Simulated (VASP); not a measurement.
# Can a plain input be trusted? Self-consistent run, 8 materials

Plain means here: the program's defaults. The error is the difference from a run with the tightest settings of the same material.

| Material | Functional | Tolerance | Energy: error (meV/atom) | Forces: error (eV/Å) | Stress: error (GPa) | Levels at the zone centre: error (eV) | Worst error over its tolerance |
|---|---|---|---|---|---|---|---|
| KI (I4mm) | PBE | energy within 2 meV/atom; forces within 0.01 eV/Å; stress within 0.2 GPa; levels at the zone centre within 0.01 eV | 0.0 | 0.001 | 0.16 | 0.001 | 0.8 |
| RbBr (I4mm) | PBE | energy within 10 meV/atom; forces within 0.05 eV/Å; stress within 1 GPa; levels at the zone centre within 0.05 eV | 0 | 0.004 | 0.5 | 0.009 | 0.5 |
| C (Imma) | PBEsol | energy within 10 meV/atom; forces within 0.05 eV/Å; stress within 1 GPa; levels at the zone centre within 0.05 eV | 3 | 0.008 | 3.8 | 0.010 | 3.8 |
| BN (R3m) | PBE+D3(BJ) | energy within 10 meV/atom; forces within 0.05 eV/Å; stress within 1 GPa; levels at the zone centre within 0.05 eV | 8 | 0.001 | 4.1 | 0.017 | 4.1 |
| AlP (Imm2) | PBE | energy within 2 meV/atom; forces within 0.01 eV/Å; stress within 0.2 GPa; levels at the zone centre within 0.01 eV | 22.3 | 0.000 | 0.16 | 0.018 | 11 |
| HfO₂ (Pmm2) | PBE | energy within 10 meV/atom; forces within 0.05 eV/Å; stress within 1 GPa; levels at the zone centre within 0.05 eV | 8 | 0.029 | 6.4 | 0.003 | 6.4 |
| CdSe (Imm2) | revPBE | energy within 2 meV/atom; forces within 0.01 eV/Å; stress within 0.2 GPa; levels at the zone centre within 0.01 eV | 27.5 | 0.002 | 0.62 | 0.020 | 14 |
| MgTe (Imm2) | PBEsol | energy within 2 meV/atom; forces within 0.01 eV/Å; stress within 0.2 GPa; levels at the zone centre within 0.01 eV | 17.3 | 0.005 | 0.11 | 0.011 | 8.6 |

6 of the 8 plain inputs miss the tolerance; the largest miss is CdSe (Imm2), at 14 times it.

## A tuned input: CdSe (Imm2), self-consistent run

RevPBE; PAW potentials Cd, Se (PBE set).

INCAR:
```
SYSTEM = CdSe
GGA = RE
ISMEAR = 0
SIGMA = 0.03
LWAVE = .False.
LCHARG = .False.
ISIF = 2
PREC = Normal
LASPH = .False.
LREAL = .False.
ALGO = Normal
EDIFF = 1E-4
NELM = 120
GGA_COMPAT = .False.
ENCUT = 480
EFERMI = MIDGAP
NBANDS = 10
BMIX = 0.5
```

KPOINTS:
```
Automatic mesh
0
Gamma
  8 8 8
  0 0 0
```

POSCAR:
```
CdSe
1.0
    0.0000000000      3.0702711986      3.1163252666
    3.0702711986      0.0000000000      3.1163252666
    3.0702711986      3.0702711986      0.0000000000
Cd Se
1 1
Direct
    0.0000000000      0.0000000000      0.0000000000
    0.2581426000      0.2581426000      0.2418574000
```

Commands:
```
cat potpaw_PBE.64/Cd/POTCAR potpaw_PBE.64/Se/POTCAR > POTCAR
mpirun -np 1 vasp_std > vasp.out
```

Wall times: PBEsol relaxation (2 runs, 2 atoms), 4.8 to 8.5 min each on one MPI rank; PBE relaxation (4 runs, 2 to 6 atoms), 7.2 to 29 min each on 1 to 2 MPI ranks; revPBE relaxation (2 atoms), 23 min on one MPI rank; PBE+D3(BJ) relaxation (2 atoms), 29 min on one MPI rank. They ran on various AMD EPYC and Intel Xeon processors. This isn't a like-for-like benchmark. The hosts were shared with other jobs, which can slow a run.
